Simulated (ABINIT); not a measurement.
Crystal: TlCl.

```
Tl Cl
1.0
     3.83400    0.00000    0.00000
     0.00000    3.83400    0.00000
     0.00000    0.00000    3.83400
Tl Cl
1 1
Direct
  0.00000 0.00000 0.00000
  0.50000 0.50000 0.50000
```

Program: ABINIT 10.8.3 (patched build). Alike in all runs: task single point; no spin polarisation; cell as given; smearing fermi-dirac 0.05 eV.

Question: Order these runs on this cell by their band gap on the k mesh, lowest first.
A. level r2SCAN; potentials or basis JTH PAW PBE v2.0; k mesh 9 × 9 × 9; cutoff (eV) 816; fine-grid cutoff 1414.99 eV; mesh quality not flagged
B. level LDA; potentials or basis JTH PAW LDA v2.0; k mesh 3 × 3 × 3; cutoff (eV) 680; fine-grid cutoff 1278.94 eV; mesh quality coarse
C. level r2SCAN; potentials or basis JTH PAW PBE v2.0; k mesh 3 × 3 × 3; cutoff (eV) 816; fine-grid cutoff 1414.99 eV; mesh quality coarse
D. level PBEsol; potentials or basis JTH PAW PBE v2.0; k mesh 6 × 6 × 6; cutoff (eV) 680; fine-grid cutoff 1278.94 eV; mesh quality not flagged

Answer: D (1.94 eV), A (2.79 eV), B (3.82 eV), C (4.38 eV).

Caveats: some runs use coarse meshes; spin-orbit coupling is left out, which as a rule narrows the gap of such compounds by several tenths of an eV; an odd mesh through Γ misses points on the zone boundary, where band edges often lie (some runs).

A k mesh can miss the band edges, odd and even meshes differently.

Wall-clock times with 2 atoms in the input: LDA single point, 6.6 s; PBEsol single point, 34 s; r2SCAN single point (2 runs), 34 s to 3.3 min each. They ran on one thread of Arm Neoverse V1. Launch command: `abinit run.abi > log 2>&1`. Each time covers all that its run computed. The hosts were shared with other jobs.
